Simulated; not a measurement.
# Sn₂Ir: distorted cells

Computed with DFT PBEsol, scalar-relativistic, plane waves, PAW.

Plane waves to 420 eV, a k mesh through Γ of 10×10×10 on the computed 3-atom cell and Gaussian smearing (0.10 eV); no spin polarisation.

Reference cell:

```xyz
3
Lattice="0.0000 3.1690 3.1690 3.1690 0.0000 3.1690 3.1690 3.1690 0.0000" Properties=species:S:1:pos:R:3 pbc="T T T"
Sn    1.5845    1.5845    1.5845
Sn    4.7535    4.7535    4.7535
Ir    0.0000    0.0000    0.0000
```

Each variant moves atoms of this cell by the vectors given, if any (Å), and then applies a symmetric strain (tensor components, Cartesian axes). The reference cell isn't relaxed at this level. Energies are per atom at zero smearing, counted from the lowest variant. Pressure is positive in compression.

1. strain (xx yy zz yz xz xy, %) 0.47 3.17 3.17 -4.00 1.88 1.88; moves: Sn1 (-0.053, -0.017, -0.085); Sn2 (0.053, 0.085, 0.017); Ir3 (0.000, -0.068, 0.068)
2. strain (xx yy zz yz xz xy, %) -0.74 -1.67 -1.67 -2.00 0.00 0.00; moves: Sn1 (0.306, 0.000, 0.000); Sn2 (-0.306, 0.000, 0.000)
3. strain (xx yy zz yz xz xy, %) 2.44 4.92 5.96 -1.11 1.79 1.92; moves: Sn1 (0.015, 0.010, -0.018); Sn2 (-0.009, -0.020, -0.017); Ir3 (-0.006, 0.009, 0.034)
4. strain (xx yy zz yz xz xy, %) 0.79 0.79 -2.21 0.00 0.00 0.00

```json
{"result": "A", "ΔE (meV/atom)": "86.2", "P (GPa)": "-4.54", "largest force (eV/Å)": "0.82"}
{"result": "B", "ΔE (meV/atom)": "402.9", "P (GPa)": "14.20", "largest force (eV/Å)": "5.19"}
{"result": "C", "ΔE (meV/atom)": "126.0", "P (GPa)": "-11.07", "largest force (eV/Å)": "0.33"}
{"result": "D", "ΔE (meV/atom)": "0.0", "P (GPa)": "1.50", "largest force (eV/Å)": "0.00"}
```

Problem. Which variant gave which result?

Solution. A is 1, B is 2, C is 3, D is 4. The pressure falls as the cell grows: from the smallest volume to the largest the variants are 2, 4, 1, 3.

Spin–orbit coupling is left out, which can shift energies with elements as heavy as these.

Run times: 4 timed runs behind this (PBEsol single point; inputs of 3 atoms) took 6.9 to 58 s of wall time each, on one thread (processor not recorded). The program was a development build.
